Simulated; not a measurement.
**ThSb: pressure against volume**

The task here is to estimate one member of a computed series from the others.

Program: an electronic-structure code. Level of theory: DFT PBE, scalar-relativistic. These are calculated values, not measurements.

### The starting structure

The structure is cubic, space group Fm-3m (No. 225). Conventional cell: a = 6.318 Å, b = 6.318 Å, c = 6.318 Å, α = 90.00°, β = 90.00°, γ = 90.00°. Th (site symmetry m-3m) has 6 Sb at 3.16 Å as nearest neighbours. Sb (site symmetry m-3m) has 6 Th at 3.16 Å as nearest neighbours.

As a file:

```
CELL_PARAMETERS angstrom
0.00000 3.15900 3.15900
3.15900 0.00000 3.15900
3.15900 3.15900 0.00000
ATOMIC_POSITIONS crystal
Th 0.00000 0.00000 0.00000
Sb 0.50000 0.50000 0.50000
```

Structure: COD 9008745, as refined from experiment and not relaxed.

Atoms are numbered in the order of the input: Th1, Sb2.

Set-up of the first run:

input.yaml reads:

```yaml
crystal:
  lattice:
    - [0.0, 3.1163055771, 3.1163055771]
    - [3.1163055771, 0.0, 3.1163055771]
    - [3.1163055771, 3.1163055771, 0.0]
  atoms:
    - { symbol: Th, position: [0.0, 0.0, 0.0] }
    - { symbol: Sb, position: [0.5, 0.5, 0.5] }
kpoints:
  mp_grid: { grid: [9, 9, 9] }
scf:
  occupations: { method: fermi_dirac, width: 0.05 }
hamiltonian:
  xc: pbe
  pseudopotentials: { kind: all_electron, lapw: { basis_error: 0.0005 } }
output:
  forces: true
  stress: true
  eigenvalues: true
```

Among the steps run: Volume × 0.96, LAPW; Volume × 0.96, PAW; Volume × 0.96, crystal datasets; Volume × 0.98, LAPW; Volume × 0.98, PAW; Volume × 1.02, LAPW; Volume × 1.02, PAW; Volume × 1.04, LAPW; Volume × 1.04, PAW; Volume × 1.04, crystal datasets.

One table of the session follows, with a row left open; its other results are not shown here.

It belongs to the step «Fits». 

```
          method  volume (Å³/atom)  pressure (GPa)
            LAPW            30.264            6.07
            LAPW            30.894            3.99
            LAPW            31.525            2.12
            LAPW            32.155            0.44
            LAPW            32.786           -1.08
             PAW            30.264            6.03
             PAW            30.894            3.95
             PAW            31.525            2.08
             PAW            32.155            0.40
             PAW            32.786               ?
crystal datasets            30.264            6.07
crystal datasets            31.525            2.12
crystal datasets            32.786           -1.08
```

Q: Estimate the row for PAW, 32.786 from the others.

**Answer.** pressure (GPa): -1.11. In the column «pressure (GPa)» it is the lowest.

Caveats from the session: Warnings in the runs' records: gradients without spin orbit, crystal datasets made.

Run times: 13 timed runs behind this (inputs of 2 atoms) needed 5 to 27 s of wall time each (median 13 s), on one thread (processor not recorded). The program was a development build.
